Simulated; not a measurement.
# ZrB under changes of volume

One of the cells (12.568 Å³/atom); the others are scaled copies at fixed shape and fractional positions:

```xyz
2
Lattice="0.0000 2.3250 2.3250 2.3250 0.0000 2.3250 2.3250 2.3250 0.0000" Properties=species:S:1:pos:R:3 pbc="T T T"
Zr    0.0000    0.0000    0.0000
B     2.3250    2.3250    2.3250
```

```yaml
Program: an electronic-structure code
Functional: r2SCAN
Potentials_or_basis: all-electron LAPW, scalar-relativistic
Cutoff: 245 eV (chosen from the basis error)
Basis_error_allowed: 0.001 eV/atom
k_mesh: 10 × 10 × 10
Occupations: fermi-dirac, width 0.05 eV
Spin: no spin polarisation
```

```tsv
volume (Å³/atom)	energy over the lowest point (meV/atom)	pressure (GPa)
11.814	350.15	56.4
12.065	267.46	49.2
12.317	195.63	42.6
12.568	?	?
12.819	81.01	30.9
13.071	36.67	25.8
13.322	0.00	21.1
```

Question: What does the run at 12.568 Å³/atom give?

Answer: Energy over the lowest point 133.76 meV/atom; pressure 36.5 GPa.

Worked out: A Birch-Murnaghan fit of order 3 (a polynomial in V^(-2/3)) to the other rows has no minimum within the range. It gives 133.76 meV/atom at 12.568 Å³/atom, against the run's 133.76, and -dE/dV = 36.4 GPa, against 36.5.

Energies are extrapolated to zero smearing.

The runs don't all hold the same shells in valence.

Cost: 7 timed runs behind this (r2SCAN single point; inputs of 2 atoms) needed 7.8 to 8.8 s of wall time each (median 8.5 s), on one thread of Arm Neoverse V2. Launch command: `dft run input.yaml --threads 1 --pin off --max-ram 3072MiB --backend cpu --events-out ev --progress --plain --runs-dir out`. The hosts were shared, so the times are rough. The program was a development build.
